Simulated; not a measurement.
A plane-wave DFT run (scalar-relativistic PAW potentials unless the input names others): input and command.

```yaml
crystal:
  lattice:
    - [2.0725854062, 1.1966077422, 10.5889260974]
    - [-2.0725854062, 1.1966077422, 10.5889260974]
    - [0.0, -2.3932154844, 10.5889260973]
  atoms:
    - { symbol: Sc, position: [0.393476559, 0.393476559, 0.393476559] }
    - { symbol: Sc, position: [0.606523441, 0.606523441, 0.606523441] }
    - { symbol: Te, position: [0.7752624158, 0.7752624158, 0.7752624158] }
    - { symbol: Te, position: [0.2247375842, 0.2247375842, 0.2247375842] }
    - { symbol: Te, position: [0.0, 0.0, 0.0] }
basis:
  ecutwfc: 420
kpoints:
  mp_grid: { grid: [12, 12, 12] }
hamiltonian:
  xc: pbe
scf:
  occupations: { method: gaussian, width: 0.02 }
  max_iter: "yes please"
output:
  forces: true
  eigenvalues: true
  stress: true
```

```bash
dft run input.yaml --threads 2 --pin off --max-ram 5120MiB --backend cpu --events-out ev --progress --plain --runs-dir out
```

**Question.** What is wrong with this input?

**Answer.** The program refuses it, because of a value of the wrong type (scf.max_iter: not typed → "yes please"). Without that key it is accepted.

Abridged log:
```
Error: YAML parse error: error: line 20 column 13: invalid u64
  --> <input>:20:13
   |
18 | scf:
19 |   occupations: { method: gaussian, width: 0.02 }
20 |   max_iter: "yes please"
   |             ^ invalid u64
21 | output:
22 |   forces: true
   |
```